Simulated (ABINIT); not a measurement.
# TaRu (Cmmm) in ABINIT: further runs

One crystal, TaRu, is run at these levels: AM05, r2SCAN, SCAN, revPBE; tasks: single point.

Program: ABINIT 10.8.3 (patched build). These are calculated values, not measurements. Logs are shortened: lines on timing, memory, paths and dates and some standing lists are left out, and cuts for length are marked. The log counts tension as positive stress, the text compression.

## Step 1: The structure

It takes space group Cmmm (No. 65, orthorhombic). Conventional cell: a = 3.308 Å, b = 4.683 Å, c = 4.162 Å, α = 90.00°, β = 90.00°, γ = 90.00°. Ta (site symmetry mmm) has 4 Ru at 2.66 Å and 4 Ta at 2.87 Å as nearest neighbours. Around Ru (site symmetry mmm) lie 4 Ta at 2.66 Å and 4 Ru at 2.87 Å.

The cell comes from a database or a generator and needn't be the stable form of this composition.

## Step 2: Single point, AM05

The input, run.abi:

```
# Pseudopotentials
pp_dirpath "./"
pseudos "Ta.GGA_PBE-JTH.xml, Ru.GGA_PBE-JTH.xml"

# Structure
acell 2.8669271063 2.8669271063 4.162423 Angstrom
rprim
     0.5769668843    -0.8167675400     0.0000000000
     0.5769668843     0.8167675400     0.0000000000
     0.0000000000     0.0000000000     1.0000000000
ntypat 2
znucl 73 44
natom 2
typat 1 2
xred
     0.5000000000     0.5000000000     0.5000000000
     0.0000000000     0.0000000000     0.0000000000
chkprim 0
chksymtnons 0
tolsym 1.0e-6

# Plane-wave basis
ecut 625.861884 eV
pawecutdg 45.0
pawxcdev 0

# k points
kptopt 1
ngkpt 10 10 7
nshiftk 1
shiftk 0.0 0.0 0.0

# Exchange and correlation
ixc -120135

# Bands and occupations
nband 19
occopt 3
tsmear 0.05 eV

# SCF cycle
nstep 100
tolvrs 1.0e-9

# Output
iomode 3
prtwf 0
prtden 0
prteig 0
prtebands 0
```

Potentials or basis: JTH PAW PBE v2.0.

Started as:

```bash
abinit run.abi > log 2>&1
```

run.abo:

```text
.Version 10.8.3 of ABINIT
 Symmetries : space group Cm m m (# 65); Bravais oC (1-face-center ortho.)
================================================================================
 Values of the parameters that define the memory need of the present run
     intxc =       0    ionmov =       0      iscf =      17    lmnmax =      18
     lnmax =       6     mgfft =      36  mpssoang =       3    mqgrid =    3001
     natom =       2  nloc_mem =       2    nspden =       1   nspinor =       1
    nsppol =       1      nsym =       8    n1xccc =       1    ntypat =       2
    occopt =       3   xclevel =       2
       mpw =        1164          nfft =       20736          nkpt =         124
 PAW method is used; the additional fine FFT grid is defined by:
   mgfftf=        48    nfftf =     62208
================================================================================
================================================================================

--------------------------------------------------------------------------------
------------- Echo of variables that govern the present computation ------------
--------------------------------------------------------------------------------
 -outvars: echo values of preprocessed input variables --------
            acell      5.4177070538E+00  5.4177070538E+00  7.8658394902E+00 Bohr
              amu      1.80947900E+02  1.01070000E+02
          chkprim           0
      chksymtnons           0
             ecut      2.30000000E+01 Hartree
                       outvar_i_n : Printing only first  50 k-points.
              ixc     -120135
                       outvar_i_n : Printing only first  50 k-points.
         kptrlatt       10    0    0      0   10    0      0    0    7
          kptrlen      5.41770705E+01
            natom           2
            nband          19
            ngfft          24      24      36
          ngfftdg          36      36      48
             nkpt         124
            nstep         100
             nsym           8
           ntypat           2
                       prtocc : prtvol=0, do not print more k-points.
           occopt           3
        pawecutdg      4.50000000E+01 Hartree
         pawxcdev           0
           prtden           0
        prtebands           0
           prteig           0
            prtwf           0
            rprim      5.7696688430E-01 -8.1676754000E-01  0.0000000000E+00
                       5.7696688430E-01  8.1676754000E-01  0.0000000000E+00
                       0.0000000000E+00  0.0000000000E+00  1.0000000000E+00
          spgroup          65
           tolsym      1.00000000E-06
           tolvrs      1.00000000E-09
           tsmear      1.83746611E-03 Hartree
            typat      1  2
           useylm           1
                       outvars : Printing only first  50 k-points.
           xangst      1.6541220000E+00  0.0000000000E+00  2.0812115000E+00
                       0.0000000000E+00  0.0000000000E+00  0.0000000000E+00
            xcart      3.1258375589E+00  0.0000000000E+00  3.9329197451E+00
                       0.0000000000E+00  0.0000000000E+00  0.0000000000E+00
             xred      5.0000000000E-01  5.0000000000E-01  5.0000000000E-01
                       0.0000000000E+00  0.0000000000E+00  0.0000000000E+00
            znucl       73.00000   44.00000

================================================================================

 chkinp: Checking input parameters for consistency.

================================================================================
== DATASET  1 ==================================================================

--- !DatasetInfo
iteration_state: {dtset: 1, }
dimensions: {natom: 2, nkpt: 124, mband: 19, nsppol: 1, nspinor: 1, nspden: 1, mpw: 1164, }
cutoff_energies: {ecut:  23.0, pawecutdg:  45.0, }
electrons: {nelect:   2.90000000E+01, charge:   0.00000000E+00, occopt:   3.00000000E+00, tsmear:   1.83746611E-03, }
meta: {optdriver: 0, ionmov: 0, optcell: 0, iscf: 17, paral_kgb: 0, }
...

 Real(R)+Recip(G) space primitive vectors, cartesian coordinates (Bohr,Bohr^-1):
 R(1)=  3.1258376 -4.4250073  0.0000000  G(1)=  0.1599571 -0.1129942  0.0000000
 R(2)=  3.1258376  4.4250073  0.0000000  G(2)=  0.1599571  0.1129942  0.0000000
 R(3)=  0.0000000  0.0000000  7.8658395  G(3)=  0.0000000  0.0000000  0.1271320
 Unit cell volume ucvol=  2.1759829E+02 bohr^3
 Angles (23,13,12)=  9.00000000E+01  9.00000000E+01  1.09525018E+02 degrees

 Coarse grid specifications (used for wave-functions):

 getcut: wavevector=  0.0000  0.0000  0.0000  ngfft=  24  24  36
         ecut(hartree)=     23.000   => boxcut(ratio)=   2.05195

 Fine grid specifications (used for densities):
[... 45 lines left out ...]
 ETOT 13  -154.70320315594     2.284E-10 1.155E-03 7.071E-09
 ETOT 14  -154.70320315595    -1.143E-11 6.472E-04 1.671E-09
 ETOT 15  -154.70320315594     1.990E-12 1.639E-03 1.212E-11

 At SCF step   15       nres2   =  1.21E-11 < tolvrs=  1.00E-09 =>converged.

 Cartesian components of stress tensor (hartree/bohr^3)
  sigma(1 1)=  3.07220608E-04  sigma(3 2)=  0.00000000E+00
  sigma(2 2)=  3.88264380E-04  sigma(3 1)=  0.00000000E+00
  sigma(3 3)=  3.18237811E-04  sigma(2 1)=  0.00000000E+00

--- !ResultsGS
iteration_state: {dtset: 1, }
comment   : Summary of ground state results
lattice_vectors:
- [  3.1258376,  -4.4250073,   0.0000000, ]
- [  3.1258376,   4.4250073,   0.0000000, ]
- [  0.0000000,   0.0000000,   7.8658395, ]
lattice_lengths: [   5.41771,    5.41771,    7.86584, ]
lattice_angles: [ 90.000,  90.000, 109.525, ] # degrees, (23, 13, 12)
lattice_volume:   2.1759829E+02
convergence: {deltae:  1.990E-12, res2:  1.212E-11, residm:  1.639E-03, diffor: null, }
etotal    :  -1.54703203E+02
entropy   :   0.00000000E+00
fermie    :   2.47824935E-01
cartesian_stress_tensor: # hartree/bohr^3
- [  3.07220608E-04,   0.00000000E+00,   0.00000000E+00, ]
- [  0.00000000E+00,   3.88264380E-04,   0.00000000E+00, ]
- [  0.00000000E+00,   0.00000000E+00,   3.18237811E-04, ]
pressure_GPa:  -9.9416E+00
xred      :
- [  5.0000E-01,   5.0000E-01,   5.0000E-01, Ta]
- [  0.0000E+00,   0.0000E+00,   0.0000E+00, Ru]
cartesian_forces: # hartree/bohr
- [ -0.00000000E+00,  -0.00000000E+00,  -0.00000000E+00, ]
- [ -0.00000000E+00,  -0.00000000E+00,  -0.00000000E+00, ]
force_length_stats: {min:   0.00000000E+00, max:   0.00000000E+00, mean:   0.00000000E+00, }
...

 Integrated electronic density in atomic spheres:
 ------------------------------------------------
 Atom  Sphere_radius  Integrated_density
    1        2.41973         10.61795327
    2        2.21047         13.70329419

================================================================================

 ----iterations are completed or convergence reached----

 Mean square residual over all n,k,spin=   10.322E-07; max=  16.390E-04
 reduced coordinates (array xred) for    2 atoms
       0.500000000000      0.500000000000      0.500000000000
       0.000000000000      0.000000000000      0.000000000000
 rms dE/dt=  0.0000E+00; max dE/dt=  0.0000E+00; dE/dt below (all hartree)
    1       0.000000000000      0.000000000000      0.000000000000
    2       0.000000000000      0.000000000000      0.000000000000

 cartesian coordinates (angstrom) at end:
    1      1.65412200003713     0.00000000000000     2.08121150000000
    2      0.00000000000000     0.00000000000000     0.00000000000000

 cartesian forces (hartree/bohr) at end:
    1     -0.00000000000000    -0.00000000000000    -0.00000000000000
    2     -0.00000000000000    -0.00000000000000    -0.00000000000000
 frms,max,avg= 0.0000000E+00 0.0000000E+00   0.000E+00  0.000E+00  0.000E+00 h/b

 cartesian forces (eV/Angstrom) at end:
    1     -0.00000000000000    -0.00000000000000    -0.00000000000000
    2     -0.00000000000000    -0.00000000000000    -0.00000000000000
 frms,max,avg= 0.0000000E+00 0.0000000E+00   0.000E+00  0.000E+00  0.000E+00 e/A
 length scales=  5.417707053848  5.417707053848  7.865839490179 bohr
              =  2.866927106300  2.866927106300  4.162423000000 angstroms
 Fermi (or HOMO) energy (hartree) =   0.24782   Average Vxc (hartree)=  -0.47276
 Eigenvalues (hartree) for nkpt= 124  k points:
 kpt#   1, nband= 19, wtk=  0.00143, kpt=  0.0000  0.0000  0.0000 (reduced coord)
  -2.41845   -2.25021   -1.32216   -1.31441   -1.30794   -1.01938   -1.00375   -0.99860
  -0.05499    0.04702    0.11408    0.15042    0.18924    0.23564    0.23710    0.28418
   0.33828    0.37779    0.38455
      occupation numbers for kpt#   1
   2.00000    2.00000    2.00000    2.00000    2.00000    2.00000    2.00000    2.00000
   2.00000    2.00000    2.00000    2.00000    2.00000    1.99736    1.99419    0.00000
   0.00000    0.00000    0.00000
 prteigrs : prtvol=0 or 1, do not print more k-points.

--- !EnergyTerms
iteration_state     : {dtset: 1, }
comment             : Components of total free energy in Hartree
kinetic             :  1.74824106677749E+01
hartree             :  2.39556885823732E+01
xc                  : -1.19057950565112E+01
Ewald energy        : -1.27702924663812E+02
psp_core            :  1.45358563355674E+01
local_psp           : -6.12316191072720E+01
PAW spherical_terms : -9.83608711915016E+00
internal            : -1.54702470361030E+02
'-kT*entropy'       : -7.31803857762500E-04
total_energy        : -1.54703202164888E+02
total_energy_eV     : -4.20968858759885E+03
...

--- !EnergyTermsDC
iteration_state     : {dtset: 1, }
comment             : '"Double-counting" decomposition of free energy'
band_energy         : -2.15127526662450E+01
Ewald energy        : -1.27702924663812E+02
psp_core            :  1.45358563355674E+01
xc_dc               : -2.67924342048468E+01
PAW spherical_terms :  6.76978384724950E+00
internal            : -1.54702471352087E+02
'-kT*entropy'       : -7.31803857762500E-04
total_energy_dc     : -1.54703203155945E+02
total_energy_dc_eV  : -4.20968861456688E+03
...

--- !EnergyTermsWithPAWCore
iteration_state     : {dtset: 1, }
comment             : 'Components of total free energy, including PAW core contributions'
Total energy        : -2.01230229198749E+04
Total energy DC     : -2.01230229208659E+04
Total energy (eV)   : -5.47575349109444E+05
Total energy DC (eV): -5.47575349136412E+05
...

 Cartesian components of stress tensor (hartree/bohr^3)
  sigma(1 1)=  3.07220608E-04  sigma(3 2)=  0.00000000E+00
  sigma(2 2)=  3.88264380E-04  sigma(3 1)=  0.00000000E+00
  sigma(3 3)=  3.18237811E-04  sigma(2 1)=  0.00000000E+00

-Cartesian components of stress tensor (GPa)         [Pressure= -9.9416E+00 GPa]
- sigma(1 1)=  9.03874234E+00  sigma(3 2)=  0.00000000E+00
- sigma(2 2)=  1.14231324E+01  sigma(3 1)=  0.00000000E+00
- sigma(3 3)=  9.36287964E+00  sigma(2 1)=  0.00000000E+00

== END DATASET(S) ==============================================================
================================================================================

 -outvars: echo values of variables after computation  --------
            acell      5.4177070538E+00  5.4177070538E+00  7.8658394902E+00 Bohr
           etotal     -1.5470320316E+02
            fcart     -0.0000000000E+00 -0.0000000000E+00 -0.0000000000E+00
                      -0.0000000000E+00 -0.0000000000E+00 -0.0000000000E+00
            rprim      5.7696688430E-01 -8.1676754000E-01  0.0000000000E+00
                       5.7696688430E-01  8.1676754000E-01  0.0000000000E+00
                       0.0000000000E+00  0.0000000000E+00  1.0000000000E+00
           strten      3.0722060757E-04  3.8826437981E-04  3.1823781052E-04
                       0.0000000000E+00  0.0000000000E+00  0.0000000000E+00
           xangst      1.6541220000E+00  0.0000000000E+00  2.0812115000E+00
                       0.0000000000E+00  0.0000000000E+00  0.0000000000E+00
             xred      5.0000000000E-01  5.0000000000E-01  5.0000000000E-01
                       0.0000000000E+00  0.0000000000E+00  0.0000000000E+00
 Calculation completed.
```

It took 1.8 min on 1 thread of Arm Neoverse V1, shared host; peak memory 0.18 GiB.

Results:

| Item | Value |
| --- | --- |
| Free energy | -4209.6886 eV |
| Pressure | -9.9 GPa |
| Band gap on the k mesh | none (metal or under the smearing width) |
| Valence electrons inside the program's atomic spheres | Ta 10.62; Ru 13.70 |

Stress tensor (GPa, compression positive):
```
 -9.04   0.00   0.00
  0.00 -11.42   0.00
  0.00   0.00  -9.36
```

Caveat: the PAW data sets were made with another functional, which shifts forces and pressure a little.

## Step 3: Single point, r2SCAN

run.abi: that of step 2 with these lines changed.

```diff
@@ -24,3 +24,2 @@
 pawecutdg 45.0
-pawxcdev 0
 
@@ -33,3 +32,5 @@
 # Exchange and correlation
-ixc -120135
+ixc -497498
+usekden 1
+pawxcdev 0
 
@@ -42,3 +43,3 @@
 nstep 100
-tolvrs 1.0e-9
+tolvrs 1.0e-7
```

Potentials or basis: JTH PAW PBE v2.0.

Started as:

```bash
abinit run.abi > log 2>&1
```

Run time: 5.7 min. Hardware: 1 thread of Arm Neoverse V1, shared host; peak memory 0.19 GiB.

It converged, with:

```
Free energy                                           : -2654.2296 eV
Pressure                                              : -4.5 GPa
Band gap on the k mesh                                : none (metal or under the smearing width)
Valence electrons inside the program's atomic spheres : Ta 10.60; Ru 13.73
```

Stress tensor (GPa, compression positive):
```
-3.81  0.00  0.00
 0.00 -4.99  0.00
 0.00  0.00 -4.80
```

Levels at points of the mesh, in eV from the Fermi level:
```csv
k point,band 10,band 11,band 12,band 13,band 14,band 15,band 16,band 17,band 18,band 19
"(0.00, 0.00, 0.00)",-5.67,-3.77,-2.85,-1.69,-0.33,-0.27,1.07,2.51,3.81,4.01
"(0.50, 0.00, 0.00)",-4.17,-3.29,-2.84,-1.93,-1.50,-0.82,0.00,3.05,3.58,4.22
"(0.50, 0.50, 0.00)",-5.58,-5.31,-4.35,0.45,1.16,2.00,3.26,4.25,5.35,6.75
```

Caveat: totals of a meta-GGA on PAW files have another zero than those of a GGA; the PAW data sets were made with another functional, which shifts forces and pressure a little. The run has no spin-orbit coupling, so splittings on Ta are missing.

## Step 4: Single point, SCAN

run.abi: that of step 3 with these lines changed.

```diff
@@ -32,3 +32,3 @@
 # Exchange and correlation
-ixc -497498
+ixc -263267
 usekden 1
```

Started as:

```bash
abinit run.abi > log 2>&1
```

Run time: 6.7 min. Hardware: 1 thread of Arm Neoverse V1, shared host; peak memory 0.19 GiB.

It converged, with:

```yaml
Free_energy: -2699.0857 eV
Pressure: -9.7 GPa
Band_gap_on_the_k_mesh: none (metal or under the smearing width)
Valence_electrons_inside_the_program's_atomic_spheres: Ta 10.61; Ru 13.70
```

Stress tensor (GPa, compression positive):
```
-10.29   0.00   0.00
  0.00  -9.70   0.00
  0.00   0.00  -8.98
```

Levels at points of the mesh, in eV from the Fermi level:
| k point | band 11 | band 12 | band 13 | band 14 | band 15 | band 16 | band 17 | band 18 |
| --- | --- | --- | --- | --- | --- | --- | --- | --- |
| (0.00, 0.00, 0.00) | -3.80 | -2.89 | -1.70 | -0.33 | -0.30 | 1.02 | 2.42 | 3.85 |
| (0.50, 0.00, 0.00) | -3.31 | -2.84 | -1.96 | -1.60 | -0.82 | 0.02 | 3.07 | 3.62 |
| (0.50, 0.50, 0.00) | -5.33 | -4.41 | 0.41 | 1.20 | 2.06 | 3.33 | 4.28 | 5.45 |

Caveat: totals of a meta-GGA on PAW files have another zero than those of a GGA; the PAW data sets were made with another functional, which shifts forces and pressure a little.

[end of part 1 of 2]
